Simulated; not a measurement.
## A run on Pd3Au that went wrong

Someone meant to compute Pd3Au with PBE, plane waves and PAW and wrote this input.

```yaml
crystal:
  lattice:
    - [3.96767809, 0.0, 0.0]
    - [0.0, 3.96767809, 0.0]
    - [0.0, 0.0, 3.96767809]
  atoms:
    - { symbol: Pd, position: [0.5, 0.5, 0.0] }
    - { symbol: Pd, position: [0.5, 0.0, 0.5] }
    - { symbol: Pd, position: [0.0, 0.5, 0.5] }
    - { symbol: Au, position: [0.0, 0.0, 0.0] }
basis:
  ecutwfc: 420
kpoints:
  mp_grid: { grid: [10, 10, 10] }
hamiltonian:
  xc: pbe
scf:
  occupations: { method: gaussian, width: 0.1 }
  max_iter: 3
output:
  forces: true
  stress: true
  eigenvalues: true
```

Output, shortened (HF is the Harris–Foulkes energy, dr2 the density residual in eV):

```text
Pseudopotential: Pd, paw, valence charge 18, recommended cutoff 420 eV (normal)
Pseudopotential: Au, paw, valence charge 19, recommended cutoff 420 eV (normal)
Crystal: 4 atoms, lattice volume = 62.461 Å³
Basis set: ecut = 420 eV, 1213 PW (Γ), exchange–correlation on 54×54×54 points (8 copies of the dense FFT grid, shifted against one another)
Bands: 44, of which v1, the nominal top of the filled ones, is band 37 counted from 1 (36 counted from 0)
Symmetry: 48 space group operations
Space group: Pm-3m (ITA 221), of the structure as read, at distance tolerance 4.0e-5 Å
k-points: 56 of 1000
Initial density: superposition of atomic densities, corrected by the library's trained network
SCF iter   1: HF=-34068.107315 eV  Δρ=8.56e-3  dr2=3.81e-2
SCF iter   2: HF=-34068.102453 eV  Δρ=4.23e-3  dr2=1.12e-2
SCF iter   3: HF=-34068.100377 eV  Δρ=6.44e-4  dr2=4.24e-4
Error: did not converge after 3 iterations: dr2 = 4.24e-4 (threshold 1.00e-7), under the density mixer `msr1`, which `scf.mixing.algorithm: auto` chose by the deck's other keys (type `scf.mixing.algorithm: msr1` to keep it); raise `scf.max_iter`, which need not help a stalled SCF …
```

Task: Name the fault and the cure.

Result: The fault is too few SCF iterations allowed. The limit came before the density residual met its threshold. The cure is a higher or no limit.

Fix:

```diff
 scf:
-  max_iter: 3
```

With the mended input the run converges and gives no gap, a pressure of 3.56 GPa.

Timing: of two timed runs behind this (inputs of 4 atoms; 1 unconverged or failed), the shorter lasted 1.9 s of wall time and the longer 2.3 s, on 2 threads (processor not recorded). The program was a development build.
